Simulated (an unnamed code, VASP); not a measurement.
Two plane-wave programs on TaS2

```
CELL_PARAMETERS angstrom
0.87412 -3.24188 0.00000
0.87412 -1.50309 -2.87237
6.44870 0.00000 0.00000
ATOMIC_POSITIONS crystal
S 0.75000 0.75000 0.75000
S 0.25000 0.25000 0.25000
Ta 0.00000 0.00000 0.00000
```

Measurements of this composition are mostly on another form, of space group No. 194.

Alike in both runs: task relaxation of cell and atoms; functional PBE; k mesh 6 × 6 × 6; no spin polarisation.

|  | VASP | unnamed code |
| --- | --- | --- |
| version | VASP 6.6.1 | unnamed code |
| potentials or method | VASP PAW PBE potentials, release 64 (S, Ta_pv) | PAW plane waves |
| plane-wave cutoff (eV) | 600 | 420 |
| occupations | fermi-dirac, width 0.1 eV | fermi-dirac |
| valence electrons in the cell | 23 | 25 |

VASP gave:

- gap on the k mesh at the Fermi level, each at its own relaxed structure (eV): none
- relaxed volume (Å³/atom): 22.63
- relaxed cell length with the largest relative difference (Å): 7.066
- energy change over the relaxation (meV/atom): -11

Task: What did the unnamed code give for the same quantities?

Result: gap on the k mesh at the Fermi level, each at its own relaxed structure (eV): none; relaxed volume (Å³/atom): 22.98; relaxed cell length with the largest relative difference (Å): 7.171; energy change over the relaxation (meV/atom): -11.

A gap of «none» marks a metal or a gap that the smearing closes. The two sets of potentials don't hold the same shells in valence. The unnamed code warned: «structure_snapped_to_symmetry».

Caveats: the k mesh is coarse (spacing up to 0.36 Å⁻¹), so the values aren't converged; this functional lacks dispersion, which binds the layers, so the pressure and a relaxed spacing across them are unreliable; the volume moved by +13 % from the deposited cell, more than functionals usually miss. PBE usually gives volumes a little too large and moduli too small. The runs have no spin-orbit coupling, so splittings on Ta are missing.

Run times:

- unnamed code: 18 s of wall time on 1 thread of an Intel Xeon Platinum 8488C (Sapphire Rapids), started by `dft run input.yaml --threads 1 --pin off --max-ram 2560MiB --backend cpu --events-out ev --progress --plain --runs-dir out`.

Each time is that of a single run on a shared host, so it is rough. The unnamed code's time covers its whole relaxation, of 12 steps. The unnamed code was a development build. These times show the scale of the cost.
